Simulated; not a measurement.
K3B6BrO10: do the settings matter for the field gradients?

Cell: a refined structure from the COD, its atoms then relaxed with PBE in this cell.

```
CELL_PARAMETERS angstrom
5.06260 2.92289 2.95623
-5.06260 2.92289 2.95623
0.00000 -5.84579 2.95623
ATOMIC_POSITIONS crystal
K 0.06204 0.06204 0.52212
K 0.52212 0.06204 0.06204
K 0.06204 0.52212 0.06204
B 0.63293 0.63293 0.37124
B 0.37124 0.63293 0.63293
B 0.63293 0.37124 0.63293
B 0.96152 0.51050 0.51050
B 0.51050 0.96152 0.51050
B 0.51050 0.51050 0.96152
Br 0.99897 0.99897 0.99897
O 0.55378 0.55378 0.55378
O 0.49843 0.16705 0.49843
O 0.49843 0.49843 0.16705
O 0.16705 0.49843 0.49843
O 0.85827 0.62553 0.38957
O 0.38957 0.85827 0.62553
O 0.62553 0.38957 0.85827
O 0.38957 0.62553 0.85827
O 0.62553 0.85827 0.38957
O 0.85827 0.38957 0.62553
```

Atoms are numbered from 1 in the order listed; like atoms form one site, named after its first atom.

Reference run. All values are calculated (DFT, PBE, plane waves and PAW, scalar-relativistic, 420 eV cutoff, Γ-centred 3×3×3 k-points, Fermi–Dirac smearing 0.02 eV), not measured.

Task: The input is changed as follows: `basis.ecutrho_ratio`: not typed → 9; `basis.ecutwfc`: not typed → 450 eV. What happens to V_zz (10²¹ V/m²) and η?

Result: 

```csv
site,atom,V_zz reference,η reference,V_zz changed,η changed
K,1,1.50,0.30,1.50,0.30
B4,4,0.63,0.21,0.64,0.21
B7,7,2.45,0.07,2.45,0.07
Br,10,-3.24,0.00,-3.24,0.00
O11,11,-13.67,0.00,-13.70,0.00
O12,12,10.54,0.87,10.56,0.87
O15,15,8.34,0.03,8.36,0.03
```

No V_zz moves by more than 0.03.

Run times: of two timed runs behind this (inputs of 20 atoms), the shorter needed 15 s of wall time and the longer 29 s, on one thread of Intel Xeon 6975P-C (Granite Rapids). Launch command: `dft run input.yaml --threads 1 --pin off --max-ram 3072MiB --backend cpu --events-out ev --progress --plain --runs-dir out`. The hosts were shared, so the times are rough. The program was a development build.
